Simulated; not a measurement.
Runs of the program on Ni. Symmetry: Im-3m, No. 229, cubic system. The conventional cell has a = 2.767 Å, b = 2.767 Å, c = 2.767 Å, α = 90.00°, β = 90.00°, γ = 90.00°. Around Ni (site symmetry m-3m) lie 8 Ni at 2.40 Å. This isn't the form of Ni at room conditions, which is fcc.

```csv
task,level,spin,U,cutoff (eV),gap on the mesh (eV),pressure (GPa),moment (μB)
band structure,LDA,"collinear, ferromagnetic start",-,339,-,(a),0.55
density of states,PBEsol+U,"collinear, ferromagnetic start",Ni d U = 2 eV,339,none,-2.2,0.60
band structure,r2SCAN,"collinear, ferromagnetic start",-,339,-,-0.3,0.65
single point,PBEsol,off,-,339,none,(b),-
```

Alike in all rows: potentials or basis all-electron LAPW, scalar-relativistic; cell as given; k mesh 13 × 13 × 13; smearing fermi-dirac 0.05 eV; basis error allowed 0.001 eV/atom.

Problem. Estimate the missing entries.

Solution. (a) -10.3; (b) -4.5.

Caveats: the magnetic state may not be the lowest (some runs); U is the effective U less J, on atomic orbitals that reach past the spheres (some runs); the U is typed as a test and isn't derived for this compound (some runs).

A k mesh can miss the band edges.

A gap of «none» marks a metal or a gap under the smearing width.

Not every run made on this cell is shown here.

Run times: 4 timed runs behind this took 3.1 to 16 s of wall time each, on 2 threads of Arm Neoverse V1 or Arm Neoverse V2. Among them: PBEsol single point, 3.1 s; LDA band structure, 7 s; r2SCAN band structure, 16 s. This isn't a like-for-like benchmark. The hosts were shared, so the times are rough. The program was a development build.
